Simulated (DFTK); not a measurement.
# BaO (Fm-3m) in DFTK: notebook, part 2 of 2

DFTK 0.8.2. Earlier steps stand in the parts before.

## 3. Band structure, r2SCAN

The input, run.jl:

```julia
using DFTK
using PseudoPotentialData
using Unitful, UnitfulAtomic
using LinearAlgebra, Printf
include("save.jl")
disable_threading()

lines     = readlines("POSCAR")
lattice   = austrip(1u"Å") * parse(Float64, lines[2]) * hcat([parse.(Float64, split(l)) for l in lines[3:5]]...)
symbols   = vcat([fill(Symbol(s), parse(Int, n)) for (s, n) in zip(split(lines[6]), split(lines[7]))]...)
positions = [parse.(Float64, split(l)[1:3]) for l in lines[9:8+length(symbols)]]
pseudopotentials = Dict(:Ba => "Ba.upf", :O => "O.upf")
elements = Dict(s => ElementPsp(s, pseudopotentials; rcut=10.0) for s in unique(symbols))
atoms    = [elements[s] for s in symbols]

build_model(lattice, positions; symmetries=true) =
    model_DFT(lattice, atoms, positions;
              functionals=r2SCAN(),
              temperature=austrip(0.05u"eV"),
              smearing=Smearing.FermiDirac(),
              symmetries)
Ecut  = 45.0  # hartree
kgrid = [6, 6, 6]
tol   = 1e-6
to_GPa = ustrip(uconvert(u"GPa", 1u"hartree/bohr^3"))

model = build_model(lattice, positions)
basis = PlaneWaveBasis(model; Ecut, kgrid)
display(basis)
scfres = self_consistent_field(basis;
                               tol,
                               nbandsalg=AdaptiveBands(model; n_bands_converge=13),
                               solver=ScfAndersonSolver())
display(scfres.energies)
@printf "Fermi level: %.6f eV\n" ustrip(auconvert(u"eV", something(scfres.εF, NaN)))
forces = compute_forces_cart(scfres)
println("Forces (eV/Å)")
for (s, f) in zip(symbols, forces)
    @printf "%-3s %12.6f %12.6f %12.6f\n" s ustrip.(auconvert.(u"eV/Å", f))...
end
stress = compute_stresses_cart(scfres)
println("Stress (GPa)")
display(round.(stress * to_GPa; digits=4))
println("Levels at the first k-point (eV): ", round.(ustrip.(auconvert.(u"eV", scfres.eigenvalues[1][1:scfres.n_bands_converge])); digits=4))
save_scf!(scfres; forces, stress)

points = Dict("G" => [0.0, 0.0, 0.0], "K" => [0.375, 0.375, 0.75], "L" => [0.5, 0.5, 0.5], "U" => [0.625, 0.25, 0.625], "W" => [0.5, 0.25, 0.75], "X" => [0.5, 0.0, 0.5])
segments = [("G", "X", 7), ("X", "W", 4), ("W", "K", 3), ("K", "G", 7), ("G", "L", 6), ("L", "U", 4), ("U", "W", 3), ("W", "L", 5), ("L", "K", 4), ("U", "X", 3)]
kcoords = vcat([[points[a] + t * (points[b] - points[a]) for t in range(0, 1, n)] for (a, b, n) in segments]...)
bands = compute_bands(scfres, ExplicitKpoints(kcoords); n_bands=15, tol=1e-5)
for (k, ε) in zip(bands.basis.kpoints, bands.eigenvalues)
    @printf "%d %8.4f %8.4f %8.4f " k.spin k.coordinate...
    println(join([@sprintf("%9.4f", e) for e in ustrip.(auconvert.(u"eV", ε .- scfres.εF))]))
end
results["band_energies"] = rows(bands.eigenvalues); results["band_kpoints"] = rows(kcoords)
```

The input, POSCAR:

```
BaO
1.0
    0.0000000000      2.7500000000      2.7500000000
    2.7500000000      0.0000000000      2.7500000000
    2.7500000000      2.7500000000      0.0000000000
Ba O
1 1
Direct
    0.0000000000      0.0000000000      0.0000000000
    0.5000000000      0.5000000000      0.5000000000
```

Potentials or basis: SG15 1.2 (PBE).

Launch:

```sh
$ julia --threads=1 run.jl  # save.jl only writes the numbers to a file and isn't shown; printed stress counts tension as positive
```

Output:

```text
PlaneWaveBasis discretization:

    Ecut                 : 45.0 Ha
    fft_size             : (48, 48, 48), 110592 total points
    kgrid                : MonkhorstPack([6, 6, 6])
    num.   red. kpoints  : 216
    num. irred. kpoints  : 16

    Discretized Model(mgga_x_r2scan+mgga_c_r2scan, 3D):
        lattice (in Bohr)    : [0         , 5.19675   , 5.19675   ]
                               [5.19675   , 0         , 5.19675   ]
                               [5.19675   , 5.19675   , 0         ]
        unit cell volume     : 280.69 Bohr³

        atoms                : BaO
        atom potentials      : ElementPsp(:Ba, "Ba.upf")
                               ElementPsp(:O, "O.upf")

        num. electrons       : 16
        spin polarization    : none
        temperature          : 0.0018375 Ha
        smearing             : DFTK.Smearing.FermiDirac()

        terms                : Kinetic()
                               AtomicLocal()
                               AtomicNonlocal()
                               Ewald(nothing)
                               PspCorrection()
                               Hartree()
                               Xc(mgga_x_r2scan, mgga_c_r2scan)
                               Entropy()
n     Energy            log10(ΔE)   log10(Δρ)   log10(Δτ)   Diag
---   ---------------   ---------   ---------   ---------   ----
  1   -41.69483772218                   -0.58        0.68    8.9
  2   -41.83655605391       -0.85       -1.07       -0.37    3.1
  3   -41.84205198855       -2.26       -1.38       -0.76    5.4
  4   -41.84271805735       -3.18       -1.64       -1.24    1.2
  5   -41.84289590046       -3.75       -2.09       -1.62    1.2
  6   -41.84291139451       -4.81       -2.59       -2.40    2.6
  7   -41.84291444528       -5.52       -3.19       -2.65    3.2
  8   -41.84291469306       -6.61       -3.72       -3.21    3.9
  9   -41.84291470732       -7.85       -4.16       -3.70    4.2
 10   -41.84291471094       -8.44       -4.97       -4.23    3.0
 11   -41.84291471110       -9.80       -5.44       -4.89    5.0
 12   -41.84291471111      -10.83       -6.32       -6.18    2.8
Energy breakdown (in Ha):
    Kinetic             17.3206418
    AtomicLocal         -27.0235126
    AtomicNonlocal      1.8955851
    Ewald               -36.2875666
    PspCorrection       2.2376312
    Hartree             7.3494251
    Xc                  -7.3351188
    Entropy             -0.0000000

    total               -41.842914711111
Fermi level: 5.909020 eV
Forces (eV/Å)
Ba     -0.000000    -0.000000    -0.000000
O      -0.000000    -0.000000    -0.000000
Stress (GPa)
3×3 StaticArraysCore.SMatrix{3, 3, Float64, 9} with indices SOneTo(3)×SOneTo(3):
 -1.8068   0.0      0.0
  0.0     -1.8068   0.0
  0.0      0.0     -1.8068
Levels at the first k-point (eV): [-22.0042, -11.5075, -5.8682, -5.8682, -5.8682, 4.2368, 4.2368, 4.2368, 8.9049, 9.9451, 9.9451, 9.9451, 12.4428]
1   0.0000   0.0000   0.0000  -27.9132 -17.4165 -11.7772 -11.7772 -11.7772  -1.6722  -1.6722  -1.6722   2.9959   4.0361   4.0361   4.0361   6.5338   6.5338   7.5318
1   0.0833   0.0000   0.0833  -27.8886 -17.4747 -11.8215 -11.8215 -11.7545  -2.0254  -1.6785  -1.6785   3.3577   3.6444   4.3233   4.3233   6.6235   6.9244   8.0777
1   0.1667   0.0000   0.1667  -27.8215 -17.6014 -11.9406 -11.9406 -11.8001  -2.5443  -1.6732  -1.6732   2.8889   4.0395   5.1191   5.1191   6.8866   7.8422   9.2583
1   0.2500   0.0000   0.2500  -27.7300 -17.7030 -12.1000 -12.0988 -12.0988  -2.6015  -1.6235  -1.6235   2.1686   4.7245   6.2661   6.2661   7.3022   8.4653  10.5547
1   0.3333   0.0000   0.3333  -27.6391 -17.7198 -12.6307 -12.2521 -12.2521  -2.1256  -1.5348  -1.5348   1.6145   5.3084   7.5601   7.5601   7.8227   8.3632  11.6446
1   0.4167   0.0000   0.4167  -27.5731 -17.6680 -13.1410 -12.3614 -12.3614  -1.4700  -1.4488  -1.4488   1.2712   5.5425   8.2726   8.3357   8.7346   8.7346  11.4006
[... 38 lines left out ...]
1   0.5625   0.1250   0.5625  -27.5476 -17.6867 -13.2886 -12.3765 -12.3537  -1.6503  -1.5862  -1.1986   1.5494   5.8416   7.1742   8.7613   8.8372  10.5491  10.8563
1   0.5000   0.0000   0.5000  -27.5491 -17.6318 -13.3524 -12.4008 -12.4008  -1.4133  -1.4133  -1.1552   1.1552   5.5077   8.3834   8.5818   9.3053   9.3053  11.1393
```

Hardware: 1 thread of Intel Xeon Platinum 8488C (Sapphire Rapids), shared host.

What came out:

```yaml
Free_energy: -1138.6037 eV
Pressure: 1.8 GPa
Band_gap_on_the_k_mesh: 2.31 eV, direct
Band_gap_along_the_path: 2.31 eV, direct
```

Levels at the corners of the path, in eV from the valence-band top:
| point | band 5 | band 6 | band 7 | band 8 | band 9 | band 10 | band 11 | band 12 |
| --- | --- | --- | --- | --- | --- | --- | --- | --- |
| Γ | -10.62 | -0.52 | -0.52 | -0.52 | 4.15 | 5.19 | 5.19 | 5.19 |
| X | -11.25 | -0.26 | -0.26 | 0.00 | 2.31 | 6.66 | 9.54 | 9.74 |
| W | -10.72 | -1.45 | -0.23 | -0.23 | 4.96 | 4.96 | 7.57 | 10.48 |
| K | -11.07 | -1.00 | -0.84 | -0.16 | 3.76 | 6.96 | 7.73 | 9.05 |
| Γ | -10.62 | -0.52 | -0.52 | -0.52 | 4.15 | 5.19 | 5.19 | 5.19 |
| L | -10.74 | -2.05 | -1.59 | -1.59 | 5.38 | 7.80 | 7.80 | 8.28 |
| U | -11.07 | -1.00 | -0.84 | -0.16 | 3.76 | 6.96 | 7.73 | 9.05 |
| W | -10.72 | -1.45 | -0.23 | -0.23 | 4.96 | 4.96 | 7.57 | 10.48 |
| L | -10.74 | -2.05 | -1.59 | -1.59 | 5.38 | 7.80 | 7.80 | 8.28 |
| K | -11.07 | -1.00 | -0.84 | -0.16 | 3.76 | 6.96 | 7.73 | 9.05 |
| U | -11.07 | -1.00 | -0.84 | -0.16 | 3.76 | 6.96 | 7.73 | 9.05 |
| X | -11.25 | -0.26 | -0.26 | 0.00 | 2.31 | 6.66 | 9.54 | 9.74 |

Caveat: the potentials were made for another functional, which shifts forces and pressure; spin-orbit coupling is left out, which moves the levels of the heavy elements.

## 4. Equation of state, LDA

The input, run.jl:

```julia
using DFTK
using PseudoPotentialData
using Unitful, UnitfulAtomic
using LinearAlgebra, Printf
include("save.jl")
disable_threading()

lines = readlines("BaO.cif")
tag(name) = parse(Float64, split(only(filter(startswith(name), lines)))[2])
a, b, c = tag.(["_cell_length_a", "_cell_length_b", "_cell_length_c"])
α, β, γ = deg2rad.(tag.(["_cell_angle_alpha", "_cell_angle_beta", "_cell_angle_gamma"]))
cx, cy  = cos(β), (cos(α) - cos(β) * cos(γ)) / sin(γ)
lattice = austrip(1u"Å") * [a b*cos(γ) c*cx; 0 b*sin(γ) c*cy; 0 0 c*sqrt(1 - cx^2 - cy^2)]
sites     = split.(lines[findlast(startswith("_atom_site_"), lines)+1:end])
symbols   = [Symbol(s[2]) for s in sites]
positions = [parse.(Float64, s[5:7]) for s in sites]
pseudopotentials = PseudoFamily("dojo.nc.sr.lda.v0_4_1.stringent.upf")
elements = Dict(s => ElementPsp(s, pseudopotentials) for s in unique(symbols))
atoms    = [elements[s] for s in symbols]

build_model(lattice, positions; symmetries=true) =
    model_DFT(lattice, atoms, positions;
              functionals=LDA(),
              temperature=austrip(0.05u"eV"),
              smearing=Smearing.FermiDirac(),
              symmetries)
Ecut  = 46.0  # hartree
kgrid = [5, 5, 5]
tol   = 1e-6
to_GPa = ustrip(uconvert(u"GPa", 1u"hartree/bohr^3"))

results["points"] = []
for scale in [0.94, 0.96, 0.98, 1.0, 1.02, 1.04, 1.06]
    println("\n=== scale = ", scale)
    model = build_model(cbrt(scale) * lattice, positions)
    basis = PlaneWaveBasis(model; Ecut, kgrid)
    t0 = time()
    scfres = self_consistent_field(basis;
                                   tol,
                                   nbandsalg=AdaptiveBands(model; n_bands_converge=13))
    seconds = time() - t0
    @printf "SCF: %d iterations, %.1f s\n" scfres.n_iter seconds
    forces = compute_forces_cart(scfres)
    stress = compute_stresses_cart(scfres)
    @printf "V = %.5f Å^3  F = %.8f Ha  max force = %.5f eV/Å  p = %.4f GPa\n" ustrip(auconvert(u"Å^3", model.unit_cell_volume)) scfres.energies.total ustrip(auconvert(u"eV/Å", maximum(norm, forces))) (-tr(stress) / 3 * to_GPa)
    push!(results["points"], save_scf!(scfres; forces, stress, d=Dict{String,Any}("seconds" => seconds, "n_matvec" => get(scfres, :n_matvec, 0))))
end

# third-order Birch-Murnaghan fit in x = V^(-2/3)
V = [0.94, 0.96, 0.98, 1.0, 1.02, 1.04, 1.06] * abs(det(lattice))
E = [p["total"] for p in results["points"]]
x = V .^ (-2 / 3)
c = [x .^ 0 x x .^ 2 x .^ 3] \ E
Δ = c[3]^2 - 3c[2] * c[4]
if Δ > 0
    x0 = (-c[3] + sqrt(Δ)) / 3c[4]
    B0 = 4 / 9 * x0^(7 / 2) * (2c[3] + 6c[4] * x0)
    @printf "V0 = %.4f Å^3  B0 = %.2f GPa\n" ustrip(auconvert(u"Å^3", x0^(-3 / 2))) B0 * to_GPa
end
```

The input, BaO.cif:

```cif
data_BaO
_cell_length_a 3.88908730
_cell_length_b 3.88908730
_cell_length_c 3.88908730
_cell_angle_alpha 60.00000000
_cell_angle_beta 60.00000000
_cell_angle_gamma 60.00000000
_space_group_name_H-M_alt 'P1'
_space_group_name_Hall 'P 1'
_space_group_IT_number 1
loop_
_space_group_symop_operation_xyz
'x,y,z'
loop_
_atom_site_label
_atom_site_type_symbol
_atom_site_symmetry_multiplicity
_atom_site_Wyckoff_symbol
_atom_site_fract_x
_atom_site_fract_y
_atom_site_fract_z
_atom_site_occupancy
Ba1 Ba 1 a 0.0000000000 0.0000000000 0.0000000000 1
O1 O 1 a 0.5000000000 0.5000000000 0.5000000000 1
```

Potentials or basis: dojo.nc.sr.lda.v0_4_1.stringent.upf (LDA).

Launch:

```sh
$ julia --threads=1 run.jl  # save.jl only writes the numbers to a file and isn't shown; printed stress counts tension as positive
```

Hardware: 1 thread of Intel Xeon Platinum 8488C (Sapphire Rapids), shared host.

It converged, with:

```yaml
Equilibrium_volume: 20.27 Å³/atom
Bulk_modulus: 85 GPa
Pressure_derivative_of_the_bulk_modulus: 4.6
```

Energy against volume, from the lowest point:
```
volume (Å³/atom)  energy (meV/atom)
          19.549               7.10
          19.965               1.08
          20.381               0.00
          20.797               3.32
          21.213              10.56
          21.629              21.30
          22.045              35.14
```

Caveat: the k mesh is coarse (spacing up to 0.40 Å⁻¹), so the values aren't converged; the files of the heavy main-group elements may lack f projectors, which makes oxides come out too large.

## 5. For comparison

An earlier run on the cell as given: functional PBE; potentials or basis dojo.nc.sr.pbe.v0_4_1.standard.upf (PBE); cutoff 1143 eV; k mesh 8 × 8 × 8; occupations fermi-dirac, width 0.05 eV; no spin polarisation.

- Pressure: 3.8 GPa
- Band gap on the k mesh: 1.94 eV, direct

## 6. Overview

| task | level | potentials or basis | k mesh | cutoff (eV) | SCF solver | mesh quality | gap on the mesh (eV) | pressure (GPa) |
| --- | --- | --- | --- | --- | --- | --- | --- | --- |
| band structure | PBE | SG15 1.2 (PBE) | 8 × 8 × 8 | 952 | - | not flagged | 1.98 | - |
| band structure | r2SCAN | SG15 1.2 (PBE) | 6 × 6 × 6 | 1225 | ScfAndersonSolver | not flagged | 2.31 | 1.8 |
| equation of state | LDA | dojo.nc.sr.lda.v0_4_1.stringent.upf (LDA) | 5 × 5 × 5 | 1252 | - | coarse | - | - |
| single point | PBE | dojo.nc.sr.pbe.v0_4_1.standard.upf (PBE) | 8 × 8 × 8 | 1143 | - | not flagged | 1.94 | 3.8 |

Alike in all rows: no spin polarisation; cell as given; smearing fermi-dirac 0.05 eV.

Caveats: some runs use coarse meshes; spin-orbit coupling is left out, which moves the levels of the heavy elements (some runs); the files of the heavy main-group elements may lack f projectors, which makes oxides come out too large (some runs); the potentials were made for another functional, which shifts forces and pressure (some runs); this release of the barium file is off (some runs).

Total energies depend on the potentials used, so only differences within one code and one set of settings carry meaning.
